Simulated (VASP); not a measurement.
# TiTe (P6_3/mmc) in VASP: settings compared, part 9 of 14

VASP 6.6.1. Earlier steps stand in the parts before.

## (126) Equation of state, PBEsol, 19.85 Å³/atom

The input, INCAR:

```
PREC     = Accurate       # precision mode
ENCUT    = 300            # plane-wave cutoff, eV
EDIFF    = 1E-6           # SCF threshold, eV
ISMEAR   = 0              # smearing method
SIGMA    = 0.05           # smearing width, eV
LREAL    = False          # projectors in reciprocal space
LASPH    = True           # aspherical terms in the spheres
NELM     = 100            # most SCF steps
ALGO     = Normal         # electronic algorithm
ISIF     = 2              # what is computed and relaxed
LWAVE    = False          # write WAVECAR
LCHARG   = False          # write CHGCAR
GGA      = PS             # functional
ADDGRID  = False
```

The input, KPOINTS:

```
regular mesh
0
Gamma
  5 5 3
```

The input, POSCAR:

```
TiTe
1.0
    3.8031892657      0.0000000000      0.0000000000
   -1.9015946329      3.2936585195      0.0000000000
    0.0000000000      0.0000000000      6.3383188101
Te Ti
2 2
Direct
    0.6666666667      0.3333333333      0.7500000000
    0.3333333333      0.6666666667      0.2500000000
    0.0000000000      0.0000000000      0.5000000000
    0.0000000000      0.0000000000      0.0000000000
```

Potentials or basis: VASP PAW PBE potentials, release 64 (Te, Ti_sv).

Command:

```
> cat potpaw_PBE.64/Te/POTCAR potpaw_PBE.64/Ti_sv/POTCAR > POTCAR
> mpirun -np 1 vasp_std > vasp.out
```

Run time: 7.8 s. Hardware: 1 thread of AMD EPYC 9R14 (Zen 4), shared host; peak memory 0.12 GiB.

These settings aren't checked as converged: the numbers below hold their error.

Results:

```
Free energy            : -26.1483 eV
Band gap on the k mesh : none (metal or under the smearing width)
```

Caveat: the k mesh is coarse (spacing up to 0.38 Å⁻¹), so the values aren't converged; the cutoff is under 1.25 times the usual one of these potentials, so pressure, stress and relaxed cells hold a basis-set (Pulay) error; the PAW data sets were made with another functional, which shifts forces and pressure a little.

## (127) Equation of state, PBEsol, 21.08 Å³/atom

INCAR is that of step 126.

KPOINTS is that of step 126.

The input, POSCAR:

```
TiTe
1.0
    3.8800420780      0.0000000000      0.0000000000
   -1.9400210390      3.3602150073      0.0000000000
    0.0000000000      0.0000000000      6.4664001628
Te Ti
2 2
Direct
    0.6666666667      0.3333333333      0.7500000000
    0.3333333333      0.6666666667      0.2500000000
    0.0000000000      0.0000000000      0.5000000000
    0.0000000000      0.0000000000      0.0000000000
```

Command:

```
> cat potpaw_PBE.64/Te/POTCAR potpaw_PBE.64/Ti_sv/POTCAR > POTCAR
> mpirun -np 1 vasp_std > vasp.out
```

Wall time 8.2 s (1 thread of AMD EPYC 9R14 (Zen 4), shared host); peak memory 0.12 GiB.

These settings aren't checked as converged: the numbers below hold their error.

What came out:

| Item | Value |
| --- | --- |
| Free energy | -26.2650 eV |
| Band gap on the k mesh | none (metal or under the smearing width) |

Caveat: the k mesh is coarse (spacing up to 0.37 Å⁻¹), so the values aren't converged; the cutoff is under 1.25 times the usual one of these potentials, so pressure, stress and relaxed cells hold a basis-set (Pulay) error; the PAW data sets were made with another functional, which shifts forces and pressure a little.

## (128) Equation of state, PBEsol, 19.85 Å³/atom

Edit INCAR of step 127 so:

```diff
@@ -1,3 +1,3 @@
 PREC     = Accurate       # precision mode
-ENCUT    = 300            # plane-wave cutoff, eV
+ENCUT    = 550            # plane-wave cutoff, eV
 EDIFF    = 1E-6           # SCF threshold, eV
```

The input, KPOINTS:

```
regular mesh
0
Gamma
  4 4 2
```

The input, POSCAR:

```
TiTe
1.0
    3.8031892657      0.0000000000      0.0000000000
   -1.9015946329      3.2936585195      0.0000000000
    0.0000000000      0.0000000000      6.3383188101
Te Ti
2 2
Direct
    0.6666666667      0.3333333333      0.7500000000
    0.3333333333      0.6666666667      0.2500000000
    0.0000000000      0.0000000000      0.5000000000
    0.0000000000      0.0000000000      0.0000000000
```

Command:

```
> cat potpaw_PBE.64/Te/POTCAR potpaw_PBE.64/Ti_sv/POTCAR > POTCAR
> mpirun -np 1 vasp_std > vasp.out
```

Wall time 12 s (1 thread of AMD EPYC 9R14 (Zen 4), shared host); peak memory 0.17 GiB.

These settings aren't checked as converged: the numbers below hold their error.

What came out:

```yaml
Free_energy: -26.1161 eV
Pressure: 7.4 GPa
Band_gap_on_the_k_mesh: none (metal or under the smearing width)
```

Caveat: the k mesh is coarse (spacing up to 0.50 Å⁻¹), so the values aren't converged; the PAW data sets were made with another functional, which shifts forces and pressure a little.

## (129) Equation of state, PBEsol, 21.08 Å³/atom

INCAR is that of step 128.

KPOINTS is that of step 128.

The input, POSCAR:

```
TiTe
1.0
    3.8800420780      0.0000000000      0.0000000000
   -1.9400210390      3.3602150073      0.0000000000
    0.0000000000      0.0000000000      6.4664001628
Te Ti
2 2
Direct
    0.6666666667      0.3333333333      0.7500000000
    0.3333333333      0.6666666667      0.2500000000
    0.0000000000      0.0000000000      0.5000000000
    0.0000000000      0.0000000000      0.0000000000
```

Potentials or basis: VASP PAW PBE potentials, release 64 (Te, Ti_sv).

Command:

```
> cat potpaw_PBE.64/Te/POTCAR potpaw_PBE.64/Ti_sv/POTCAR > POTCAR
> mpirun -np 1 vasp_std > vasp.out
```

Wall time 14 s (1 thread of AMD EPYC 9R14 (Zen 4), shared host); peak memory 0.17 GiB.

The run converged, but some of its settings lie outside the range that counts as converged, so its numbers aren't taken as properties of the crystal.

What came out:

```
Free energy            : -26.2332 eV
Pressure               : 0.6 GPa
Band gap on the k mesh : none (metal or under the smearing width)
```

Caveat: the k mesh is coarse (spacing up to 0.49 Å⁻¹), so the values aren't converged; the PAW data sets were made with another functional, which shifts forces and pressure a little.

## (130) Equation of state, PBEsol, 19.85 Å³/atom

Edit INCAR of step 129 so:

```diff
@@ -1,3 +1,3 @@
 PREC     = Accurate       # precision mode
-ENCUT    = 550            # plane-wave cutoff, eV
+ENCUT    = 350            # plane-wave cutoff, eV
 EDIFF    = 1E-6           # SCF threshold, eV
```

The input, KPOINTS:

```
regular mesh
0
Gamma
  5 5 3
```

The input, POSCAR:

```
TiTe
1.0
    3.8031892657      0.0000000000      0.0000000000
   -1.9015946329      3.2936585195      0.0000000000
    0.0000000000      0.0000000000      6.3383188101
Te Ti
2 2
Direct
    0.6666666667      0.3333333333      0.7500000000
    0.3333333333      0.6666666667      0.2500000000
    0.0000000000      0.0000000000      0.5000000000
    0.0000000000      0.0000000000      0.0000000000
```

Command:

```
> cat potpaw_PBE.64/Te/POTCAR potpaw_PBE.64/Ti_sv/POTCAR > POTCAR
> mpirun -np 1 vasp_std > vasp.out
```

Wall time 8.6 s (1 thread of AMD EPYC 9R14 (Zen 4), shared host); peak memory 0.13 GiB.

These settings aren't checked as converged: the numbers below hold their error.

Results:

```yaml
Free_energy: -26.1450 eV
Pressure: 6.9 GPa
Band_gap_on_the_k_mesh: none (metal or under the smearing width)
```

Caveat: the k mesh is coarse (spacing up to 0.38 Å⁻¹), so the values aren't converged; the PAW data sets were made with another functional, which shifts forces and pressure a little.

## (131) Equation of state, PBEsol, 21.08 Å³/atom

INCAR is that of step 130.

KPOINTS is that of step 130.

The input, POSCAR:

```
TiTe
1.0
    3.8800420780      0.0000000000      0.0000000000
   -1.9400210390      3.3602150073      0.0000000000
    0.0000000000      0.0000000000      6.4664001628
Te Ti
2 2
Direct
    0.6666666667      0.3333333333      0.7500000000
    0.3333333333      0.6666666667      0.2500000000
    0.0000000000      0.0000000000      0.5000000000
    0.0000000000      0.0000000000      0.0000000000
```

Command:

```
> cat potpaw_PBE.64/Te/POTCAR potpaw_PBE.64/Ti_sv/POTCAR > POTCAR
> mpirun -np 1 vasp_std > vasp.out
```

Run time: 8.7 s. Hardware: 1 thread of AMD EPYC 9R14 (Zen 4), shared host; peak memory 0.13 GiB.

These settings aren't checked as converged: the numbers below hold their error.

Results:

- Free energy: -26.2600 eV
- Pressure: 0.2 GPa
- Band gap on the k mesh: none (metal or under the smearing width)

Caveat: the k mesh is coarse (spacing up to 0.37 Å⁻¹), so the values aren't converged; the PAW data sets were made with another functional, which shifts forces and pressure a little.

## (132) Equation of state, PBEsol, 19.85 Å³/atom

Edit INCAR of step 131 so:

```diff
@@ -1,3 +1,3 @@
 PREC     = Accurate       # precision mode
-ENCUT    = 350            # plane-wave cutoff, eV
+ENCUT    = 700            # plane-wave cutoff, eV
 EDIFF    = 1E-6           # SCF threshold, eV
```

The input, KPOINTS:

```
regular mesh
0
Gamma
  4 4 2
```

The input, POSCAR:

```
TiTe
1.0
    3.8031892657      0.0000000000      0.0000000000
   -1.9015946329      3.2936585195      0.0000000000
    0.0000000000      0.0000000000      6.3383188101
Te Ti
2 2
Direct
    0.6666666667      0.3333333333      0.7500000000
    0.3333333333      0.6666666667      0.2500000000
    0.0000000000      0.0000000000      0.5000000000
    0.0000000000      0.0000000000      0.0000000000
```

Potentials or basis: VASP PAW PBE potentials, release 64 (Te, Ti_sv).

Command:

```
> cat potpaw_PBE.64/Te/POTCAR potpaw_PBE.64/Ti_sv/POTCAR > POTCAR
> mpirun -np 1 vasp_std > vasp.out
```

Run time: 20 s. Hardware: 1 thread of AMD EPYC 9R14 (Zen 4), shared host; peak memory 0.21 GiB.

These settings aren't checked as converged: the numbers below hold their error.

What came out:

- Free energy: -26.1173 eV
- Pressure: 7.4 GPa
- Band gap on the k mesh: none (metal or under the smearing width)

Caveat: the k mesh is coarse (spacing up to 0.50 Å⁻¹), so the values aren't converged; the PAW data sets were made with another functional, which shifts forces and pressure a little.

## (133) Equation of state, PBEsol, 21.08 Å³/atom

INCAR is that of step 132.

KPOINTS is that of step 132.

The input, POSCAR:

```
TiTe
1.0
    3.8800420780      0.0000000000      0.0000000000
   -1.9400210390      3.3602150073      0.0000000000
    0.0000000000      0.0000000000      6.4664001628
Te Ti
2 2
Direct
    0.6666666667      0.3333333333      0.7500000000
    0.3333333333      0.6666666667      0.2500000000
    0.0000000000      0.0000000000      0.5000000000
    0.0000000000      0.0000000000      0.0000000000
```

Command:

```
> cat potpaw_PBE.64/Te/POTCAR potpaw_PBE.64/Ti_sv/POTCAR > POTCAR
> mpirun -np 1 vasp_std > vasp.out
```

Wall time 20 s (1 thread of AMD EPYC 9R14 (Zen 4), shared host); peak memory 0.21 GiB.

The run converged, but some of its settings lie outside the range that counts as converged, so its numbers aren't taken as properties of the crystal.

Results:

```yaml
Free_energy: -26.2344 eV
Pressure: 0.6 GPa
Band_gap_on_the_k_mesh: none (metal or under the smearing width)
```

Caveat: the k mesh is coarse (spacing up to 0.49 Å⁻¹), so the values aren't converged; the PAW data sets were made with another functional, which shifts forces and pressure a little.

## (134) Equation of state, PBEsol, 19.85 Å³/atom

Edit INCAR of step 133 so:

```diff
@@ -1,3 +1,3 @@
 PREC     = Accurate       # precision mode
-ENCUT    = 700            # plane-wave cutoff, eV
+ENCUT    = 400            # plane-wave cutoff, eV
 EDIFF    = 1E-6           # SCF threshold, eV
```

The input, KPOINTS:

```
regular mesh
0
Gamma
  5 5 3
```

The input, POSCAR:

```
TiTe
1.0
    3.8031892657      0.0000000000      0.0000000000
   -1.9015946329      3.2936585195      0.0000000000
    0.0000000000      0.0000000000      6.3383188101
Te Ti
2 2
Direct
    0.6666666667      0.3333333333      0.7500000000
    0.3333333333      0.6666666667      0.2500000000
    0.0000000000      0.0000000000      0.5000000000
    0.0000000000      0.0000000000      0.0000000000
```

Command:

```
> cat potpaw_PBE.64/Te/POTCAR potpaw_PBE.64/Ti_sv/POTCAR > POTCAR
> mpirun -np 1 vasp_std > vasp.out
```

Wall time 11 s (1 thread of AMD EPYC 9R14 (Zen 4), shared host); peak memory 0.15 GiB.

These settings aren't checked as converged: the numbers below hold their error.

Results:

- Free energy: -26.1472 eV
- Pressure: 7.0 GPa
- Band gap on the k mesh: none (metal or under the smearing width)

Caveat: the k mesh is coarse (spacing up to 0.38 Å⁻¹), so the values aren't converged; the PAW data sets were made with another functional, which shifts forces and pressure a little.

## (135) Equation of state, PBEsol, 21.08 Å³/atom

INCAR is that of step 134.

KPOINTS is that of step 134.

The input, POSCAR:

```
TiTe
1.0
    3.8800420780      0.0000000000      0.0000000000
   -1.9400210390      3.3602150073      0.0000000000
    0.0000000000      0.0000000000      6.4664001628
Te Ti
2 2
Direct
    0.6666666667      0.3333333333      0.7500000000
    0.3333333333      0.6666666667      0.2500000000
    0.0000000000      0.0000000000      0.5000000000
    0.0000000000      0.0000000000      0.0000000000
```

Potentials or basis: VASP PAW PBE potentials, release 64 (Te, Ti_sv).

Command:

```
> cat potpaw_PBE.64/Te/POTCAR potpaw_PBE.64/Ti_sv/POTCAR > POTCAR
> mpirun -np 1 vasp_std > vasp.out
```

Wall time 11 s (1 thread of AMD EPYC 9R14 (Zen 4), shared host); peak memory 0.15 GiB.

These settings aren't checked as converged: the numbers below hold their error.

What came out:

```yaml
Free_energy: -26.2603 eV
Pressure: 0.2 GPa
Band_gap_on_the_k_mesh: none (metal or under the smearing width)
```

Caveat: the k mesh is coarse (spacing up to 0.37 Å⁻¹), so the values aren't converged; the PAW data sets were made with another functional, which shifts forces and pressure a little.

## (136) Equation of state, PBEsol, 19.85 Å³/atom

Edit INCAR of step 135 so:

```diff
@@ -1,3 +1,3 @@
 PREC     = Accurate       # precision mode
-ENCUT    = 400            # plane-wave cutoff, eV
+ENCUT    = 450            # plane-wave cutoff, eV
 EDIFF    = 1E-6           # SCF threshold, eV
```

KPOINTS is that of step 135.

The input, POSCAR:

```
TiTe
1.0
    3.8031892657      0.0000000000      0.0000000000
   -1.9015946329      3.2936585195      0.0000000000
    0.0000000000      0.0000000000      6.3383188101
Te Ti
2 2
Direct
    0.6666666667      0.3333333333      0.7500000000
    0.3333333333      0.6666666667      0.2500000000
    0.0000000000      0.0000000000      0.5000000000
    0.0000000000      0.0000000000      0.0000000000
```

Command:

```
> cat potpaw_PBE.64/Te/POTCAR potpaw_PBE.64/Ti_sv/POTCAR > POTCAR
> mpirun -np 1 vasp_std > vasp.out
```

It took 12 s on 1 thread of AMD EPYC 9R14 (Zen 4), shared host; peak memory 0.15 GiB.

The run converged, but some of its settings lie outside the range that counts as converged, so its numbers aren't taken as properties of the crystal.

What came out:

```
Free energy            : -26.1497 eV
Pressure               : 7.1 GPa
Band gap on the k mesh : none (metal or under the smearing width)
```

Caveat: the k mesh is coarse (spacing up to 0.38 Å⁻¹), so the values aren't converged; the PAW data sets were made with another functional, which shifts forces and pressure a little.

## (137) Equation of state, PBEsol, 21.08 Å³/atom

INCAR is that of step 136.

KPOINTS is that of step 136.

The input, POSCAR:

```
TiTe
1.0
    3.8800420780      0.0000000000      0.0000000000
   -1.9400210390      3.3602150073      0.0000000000
    0.0000000000      0.0000000000      6.4664001628
Te Ti
2 2
Direct
    0.6666666667      0.3333333333      0.7500000000
    0.3333333333      0.6666666667      0.2500000000
    0.0000000000      0.0000000000      0.5000000000
    0.0000000000      0.0000000000      0.0000000000
```

Command:

```
> cat potpaw_PBE.64/Te/POTCAR potpaw_PBE.64/Ti_sv/POTCAR > POTCAR
> mpirun -np 1 vasp_std > vasp.out
```

Run time: 12 s. Hardware: 1 thread of AMD EPYC 9R14 (Zen 4), shared host; peak memory 0.16 GiB.

These settings aren't checked as converged: the numbers below hold their error.

Results:

* Free energy: -26.2615 eV
* Pressure: 0.3 GPa
* Band gap on the k mesh: none (metal or under the smearing width)

Caveat: the k mesh is coarse (spacing up to 0.37 Å⁻¹), so the values aren't converged; the PAW data sets were made with another functional, which shifts forces and pressure a little.

## (138) Equation of state, PBEsol, 19.85 Å³/atom

Edit INCAR of step 137 so:

```diff
@@ -4,3 +4,3 @@
 ISMEAR   = 0              # smearing method
-SIGMA    = 0.05           # smearing width, eV
+SIGMA    = 0.5            # smearing width, eV
 LREAL    = False          # projectors in reciprocal space
```

KPOINTS is that of step 137.

The input, POSCAR:

```
TiTe
1.0
    3.8031892657      0.0000000000      0.0000000000
   -1.9015946329      3.2936585195      0.0000000000
    0.0000000000      0.0000000000      6.3383188101
Te Ti
2 2
Direct
    0.6666666667      0.3333333333      0.7500000000
    0.3333333333      0.6666666667      0.2500000000
    0.0000000000      0.0000000000      0.5000000000
    0.0000000000      0.0000000000      0.0000000000
```

Potentials or basis: VASP PAW PBE potentials, release 64 (Te, Ti_sv).

Command:

```
> cat potpaw_PBE.64/Te/POTCAR potpaw_PBE.64/Ti_sv/POTCAR > POTCAR
> mpirun -np 1 vasp_std > vasp.out
```

Run time: 14 s. Hardware: 1 thread of AMD EPYC 9R14 (Zen 4), shared host; peak memory 0.15 GiB.

The run converged, but some of its settings lie outside the range that counts as converged, so its numbers aren't taken as properties of the crystal.

Results:

```yaml
Free_energy: -26.3785 eV
Pressure: 8.0 GPa
Band_gap_on_the_k_mesh: none (metal or under the smearing width)
```

Caveat: the k mesh is coarse (spacing up to 0.38 Å⁻¹), so the values aren't converged; the PAW data sets were made with another functional, which shifts forces and pressure a little.

## (139) Equation of state, PBEsol, 21.08 Å³/atom

INCAR is that of step 138.

KPOINTS is that of step 138.

The input, POSCAR:

```
TiTe
1.0
    3.8800420780      0.0000000000      0.0000000000
   -1.9400210390      3.3602150073      0.0000000000
    0.0000000000      0.0000000000      6.4664001628
Te Ti
2 2
Direct
    0.6666666667      0.3333333333      0.7500000000
    0.3333333333      0.6666666667      0.2500000000
    0.0000000000      0.0000000000      0.5000000000
    0.0000000000      0.0000000000      0.0000000000
```

Command:

```
> cat potpaw_PBE.64/Te/POTCAR potpaw_PBE.64/Ti_sv/POTCAR > POTCAR
> mpirun -np 1 vasp_std > vasp.out
```

Run time: 18 s. Hardware: 1 thread of AMD EPYC 9R14 (Zen 4), shared host; peak memory 0.16 GiB.

The run converged, but some of its settings lie outside the range that counts as converged, so its numbers aren't taken as properties of the crystal.

Results:

* Free energy: -26.5188 eV
* Pressure: 1.3 GPa
* Band gap on the k mesh: none (metal or under the smearing width)

Caveat: the k mesh is coarse (spacing up to 0.37 Å⁻¹), so the values aren't converged; the PAW data sets were made with another functional, which shifts forces and pressure a little.

## (140) Equation of state, PBEsol, 19.85 Å³/atom

Edit INCAR of step 139 so:

```diff
@@ -4,3 +4,3 @@
 ISMEAR   = 0              # smearing method
-SIGMA    = 0.5            # smearing width, eV
+SIGMA    = 0.2            # smearing width, eV
 LREAL    = False          # projectors in reciprocal space
```

KPOINTS is that of step 139.

The input, POSCAR:

```
TiTe
1.0
    3.8031892657      0.0000000000      0.0000000000
   -1.9015946329      3.2936585195      0.0000000000
    0.0000000000      0.0000000000      6.3383188101
Te Ti
2 2
Direct
    0.6666666667      0.3333333333      0.7500000000
    0.3333333333      0.6666666667      0.2500000000
    0.0000000000      0.0000000000      0.5000000000
    0.0000000000      0.0000000000      0.0000000000
```

Command:

```
> cat potpaw_PBE.64/Te/POTCAR potpaw_PBE.64/Ti_sv/POTCAR > POTCAR
> mpirun -np 1 vasp_std > vasp.out
```

Wall time 12 s (1 thread of AMD EPYC 9R14 (Zen 4), shared host); peak memory 0.15 GiB.

The run converged, but some of its settings lie outside the range that counts as converged, so its numbers aren't taken as properties of the crystal.

What came out:

* Free energy: -26.1826 eV
* Pressure: 7.2 GPa
* Band gap on the k mesh: none (metal or under the smearing width)

Caveat: the k mesh is coarse (spacing up to 0.38 Å⁻¹), so the values aren't converged; the PAW data sets were made with another functional, which shifts forces and pressure a little.

## (141) Equation of state, PBEsol, 21.08 Å³/atom

INCAR is that of step 140.

KPOINTS is that of step 140.

The input, POSCAR:

```
TiTe
1.0
    3.8800420780      0.0000000000      0.0000000000
   -1.9400210390      3.3602150073      0.0000000000
    0.0000000000      0.0000000000      6.4664001628
Te Ti
2 2
Direct
    0.6666666667      0.3333333333      0.7500000000
    0.3333333333      0.6666666667      0.2500000000
    0.0000000000      0.0000000000      0.5000000000
    0.0000000000      0.0000000000      0.0000000000
```

Potentials or basis: VASP PAW PBE potentials, release 64 (Te, Ti_sv).

Command:

```
> cat potpaw_PBE.64/Te/POTCAR potpaw_PBE.64/Ti_sv/POTCAR > POTCAR
> mpirun -np 1 vasp_std > vasp.out
```

Wall time 13 s (1 thread of AMD EPYC 9R14 (Zen 4), shared host); peak memory 0.16 GiB.

The run converged, but some of its settings lie outside the range that counts as converged, so its numbers aren't taken as properties of the crystal.

What came out:

| Property | Result |
| --- | --- |
| Free energy | -26.2981 eV |
| Pressure | 0.5 GPa |
| Band gap on the k mesh | none (metal or under the smearing width) |

Caveat: the k mesh is coarse (spacing up to 0.37 Å⁻¹), so the values aren't converged; the PAW data sets were made with another functional, which shifts forces and pressure a little.

(Continued in part 10 of 14.)
